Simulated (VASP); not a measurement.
# NaCoO2 (R-3m) in VASP: further runs, part 2 of 2

VASP 6.6.1. Earlier steps stand in the parts before.

## 8. Equation of state, PBEsol, collinear spin, ferromagnetic start, 8.70 Å³/atom (volume scaled by 0.94)

INCAR reads:

```
PREC = Accurate
ENCUT = 520
EDIFF = 1E-7
ISMEAR = -1
SIGMA = 0.05
LREAL = F
LASPH = T
NELM = 120
ALGO = Normal
ISIF = 2
LWAVE = F
LCHARG = F
ISPIN = 2
MAGMOM = 2 0 0 0
LORBIT = 11
LMAXMIX = 4
GGA = PS
NBANDS = 26
```

KPOINTS reads:

```
regular mesh
0
Gamma
  11 11 11
```

POSCAR reads:

```
NaCoO2
1.0
    1.4112746038      0.8147997723      5.0415918835
   -1.4112746038      0.8147997723      5.0415918835
    0.0000000000     -1.6295995448      5.0415918835
Co Na O
1 1 2
Direct
    0.5000000000      0.5000000000      0.5000000000
    0.0000000000      0.0000000000      0.0000000000
    0.7694070600      0.7694070600      0.7694070600
    0.2305929400      0.2305929400      0.2305929400
```

Started as:

```console
$ cat potpaw_PBE.64/Co/POTCAR potpaw_PBE.64/Na_pv/POTCAR potpaw_PBE.64/O/POTCAR > POTCAR
$ mpirun -np 1 vasp_std > vasp.out
```

Wall time 7.6 min (1 thread of Intel Xeon Platinum 8488C (Sapphire Rapids), shared host); peak memory 0.43 GiB.

It converged, with:

| Item | Value |
| --- | --- |
| Free energy | -24.9317 eV |
| Pressure | 12.2 GPa |
| Largest force | 0.103 eV/Å |
| Band gap on the k mesh | 0.97 eV, indirect (least direct gap 1.06 eV) |
| Net moment | 0.00 μB per cell |
| Valence electrons inside the program's atomic spheres | Co 8.55; Na 6.11; O 5.02 |

Caveat: the starting moments collapsed, and a magnetic state may lie lower; the PAW data sets were made with another functional, which shifts forces and pressure a little; an odd mesh through Γ misses points on the zone boundary, where band edges often lie.

## 9. Equation of state, PBEsol, collinear spin, ferromagnetic start, 8.88 Å³/atom (volume scaled by 0.96)

INCAR is that of step 8.

KPOINTS is that of step 8.

POSCAR reads:

```
NaCoO2
1.0
    1.4212134848      0.8205379880      5.0770972214
   -1.4212134848      0.8205379880      5.0770972214
    0.0000000000     -1.6410759760      5.0770972214
Co Na O
1 1 2
Direct
    0.5000000000      0.5000000000      0.5000000000
    0.0000000000      0.0000000000      0.0000000000
    0.7694070600      0.7694070600      0.7694070600
    0.2305929400      0.2305929400      0.2305929400
```

Potentials or basis: VASP PAW PBE potentials, release 64 (Co, Na_pv, O).

Started as:

```console
$ cat potpaw_PBE.64/Co/POTCAR potpaw_PBE.64/Na_pv/POTCAR potpaw_PBE.64/O/POTCAR > POTCAR
$ mpirun -np 1 vasp_std > vasp.out
```

Wall time 7.9 min (1 thread of Intel Xeon Platinum 8488C (Sapphire Rapids), shared host); peak memory 0.43 GiB.

Results (log left out):

* Free energy: -24.9773 eV
* Pressure: 7.3 GPa
* Largest force: 0.093 eV/Å
* Band gap on the k mesh: 0.92 eV, indirect (least direct gap 1.01 eV)
* Net moment: 0.00 μB per cell
* Valence electrons inside the program's atomic spheres: Co 8.48; Na 6.10; O 5.01

Caveat: the starting moments collapsed, and a magnetic state may lie lower; the PAW data sets were made with another functional, which shifts forces and pressure a little; an odd mesh through Γ misses points on the zone boundary, where band edges often lie.

## 10. Equation of state, PBEsol, collinear spin, ferromagnetic start, 9.07 Å³/atom (volume scaled by 0.98)

INCAR is that of step 9.

KPOINTS is that of step 9.

POSCAR reads:

```
NaCoO2
1.0
    1.4310152668      0.8261970495      5.1121127915
   -1.4310152668      0.8261970495      5.1121127915
    0.0000000000     -1.6523940990      5.1121127915
Co Na O
1 1 2
Direct
    0.5000000000      0.5000000000      0.5000000000
    0.0000000000      0.0000000000      0.0000000000
    0.7694070600      0.7694070600      0.7694070600
    0.2305929400      0.2305929400      0.2305929400
```

Started as:

```console
$ cat potpaw_PBE.64/Co/POTCAR potpaw_PBE.64/Na_pv/POTCAR potpaw_PBE.64/O/POTCAR > POTCAR
$ mpirun -np 1 vasp_std > vasp.out
```

Run time: 7.5 min. Hardware: 1 thread of Intel Xeon Platinum 8488C (Sapphire Rapids), shared host; peak memory 0.44 GiB.

Results (log left out):

```
Free energy                                           : -25.0014 eV
Pressure                                              : 2.9 GPa
Largest force                                         : 0.271 eV/Å
Band gap on the k mesh                                : 0.88 eV, indirect (least direct gap 0.97 eV)
Net moment                                            : 0.00 μB per cell
Valence electrons inside the program's atomic spheres : Co 8.42; Na 6.10; O 5.00
```

Caveat: the starting moments collapsed, and a magnetic state may lie lower; the PAW data sets were made with another functional, which shifts forces and pressure a little; an odd mesh through Γ misses points on the zone boundary, where band edges often lie.

## 11. Equation of state, PBEsol, collinear spin, ferromagnetic start, 9.44 Å³/atom (volume scaled by 1.02)

INCAR is that of step 10.

KPOINTS is that of step 10.

POSCAR reads:

```
NaCoO2
1.0
    1.4502258178      0.8372882662      5.1807399442
   -1.4502258178      0.8372882662      5.1807399442
    0.0000000000     -1.6745765325      5.1807399442
Co Na O
1 1 2
Direct
    0.5000000000      0.5000000000      0.5000000000
    0.0000000000      0.0000000000      0.0000000000
    0.7694070600      0.7694070600      0.7694070600
    0.2305929400      0.2305929400      0.2305929400
```

Started as:

```console
$ cat potpaw_PBE.64/Co/POTCAR potpaw_PBE.64/Na_pv/POTCAR potpaw_PBE.64/O/POTCAR > POTCAR
$ mpirun -np 1 vasp_std > vasp.out
```

It took 6.9 min on 1 thread of Intel Xeon Platinum 8488C (Sapphire Rapids), shared host; peak memory 0.45 GiB.

Results (log left out):

| Property | Result |
| --- | --- |
| Free energy | -24.9943 eV |
| Pressure | -4.5 GPa |
| Largest force | 0.583 eV/Å |
| Band gap on the k mesh | 0.81 eV, indirect (least direct gap 0.89 eV) |
| Net moment | 0.00 μB per cell |
| Valence electrons inside the program's atomic spheres | Co 8.31; Na 6.08; O 4.97 |

Caveat: the starting moments collapsed, and a magnetic state may lie lower; the PAW data sets were made with another functional, which shifts forces and pressure a little; an odd mesh through Γ misses points on the zone boundary, where band edges often lie.

## 12. Equation of state, PBEsol, collinear spin, ferromagnetic start, 9.62 Å³/atom (volume scaled by 1.04)

INCAR is that of step 11.

KPOINTS is that of step 11.

POSCAR reads:

```
NaCoO2
1.0
    1.4596431324      0.8427253554      5.2143820553
   -1.4596431324      0.8427253554      5.2143820553
    0.0000000000     -1.6854507108      5.2143820553
Co Na O
1 1 2
Direct
    0.5000000000      0.5000000000      0.5000000000
    0.0000000000      0.0000000000      0.0000000000
    0.7694070600      0.7694070600      0.7694070600
    0.2305929400      0.2305929400      0.2305929400
```

Potentials or basis: VASP PAW PBE potentials, release 64 (Co, Na_pv, O).

Started as:

```console
$ cat potpaw_PBE.64/Co/POTCAR potpaw_PBE.64/Na_pv/POTCAR potpaw_PBE.64/O/POTCAR > POTCAR
$ mpirun -np 1 vasp_std > vasp.out
```

It took 9.8 min on 1 thread of Intel Xeon Platinum 8488C (Sapphire Rapids), shared host; peak memory 0.47 GiB.

The run converged. Its results:

- Free energy: -24.9668 eV
- Pressure: -7.7 GPa
- Largest force: 0.719 eV/Å
- Band gap on the k mesh: 0.77 eV, indirect (least direct gap 0.85 eV)
- Net moment: 0.00 μB per cell
- Valence electrons inside the program's atomic spheres: Co 8.26; Na 6.08; O 4.96

Caveat: the starting moments collapsed, and a magnetic state may lie lower; the PAW data sets were made with another functional, which shifts forces and pressure a little; an odd mesh through Γ misses points on the zone boundary, where band edges often lie.

## 13. Equation of state, PBEsol, collinear spin, ferromagnetic start, 9.81 Å³/atom (volume scaled by 1.06)

INCAR is that of step 12.

KPOINTS is that of step 12.

POSCAR reads:

```
NaCoO2
1.0
    1.4689404731      0.8480931775      5.2475955754
   -1.4689404731      0.8480931775      5.2475955754
    0.0000000000     -1.6961863551      5.2475955754
Co Na O
1 1 2
Direct
    0.5000000000      0.5000000000      0.5000000000
    0.0000000000      0.0000000000      0.0000000000
    0.7694070600      0.7694070600      0.7694070600
    0.2305929400      0.2305929400      0.2305929400
```

Started as:

```console
$ cat potpaw_PBE.64/Co/POTCAR potpaw_PBE.64/Na_pv/POTCAR potpaw_PBE.64/O/POTCAR > POTCAR
$ mpirun -np 1 vasp_std > vasp.out
```

Run time: 11 min. Hardware: 1 thread of Intel Xeon Platinum 8488C (Sapphire Rapids), shared host; peak memory 0.48 GiB.

Results (log left out):

```yaml
Free_energy: -24.9258 eV
Pressure: -10.4 GPa
Largest_force: 0.843 eV/Å
Band_gap_on_the_k_mesh: 0.74 eV, indirect (least direct gap 0.81 eV)
Net_moment: 0.00 μB per cell
Valence_electrons_inside_the_program's_atomic_spheres: Co 8.21; Na 6.08; O 4.95
```

Caveat: the starting moments collapsed, and a magnetic state may lie lower; the PAW data sets were made with another functional, which shifts forces and pressure a little; an odd mesh through Γ misses points on the zone boundary, where band edges often lie.

## 14. Equation of state, PBEsol, collinear spin, ferromagnetic start

This step only gathers the single runs of the series.

What came out:

```yaml
Equilibrium_volume: 9.21 Å³/atom
Bulk_modulus_at_fixed_shape_and_positions: 189 GPa
Pressure_derivative_of_the_bulk_modulus: 4.6
```

Energy against volume, from the lowest point:
| volume (Å³/atom) | energy (meV/atom) |
| --- | --- |
| 8.696 | 18.69 |
| 8.881 | 7.28 |
| 9.066 | 1.24 |
| 9.251 | 0.00 |
| 9.436 | 3.03 |
| 9.621 | 9.89 |
| 9.806 | 20.16 |

Caveat: the cell was scaled at fixed shape and fractional positions, which overstates the stiffness of a crystal with free parameters, most of all of layers and chains; the PAW data sets were made with another functional, which shifts forces and pressure a little.
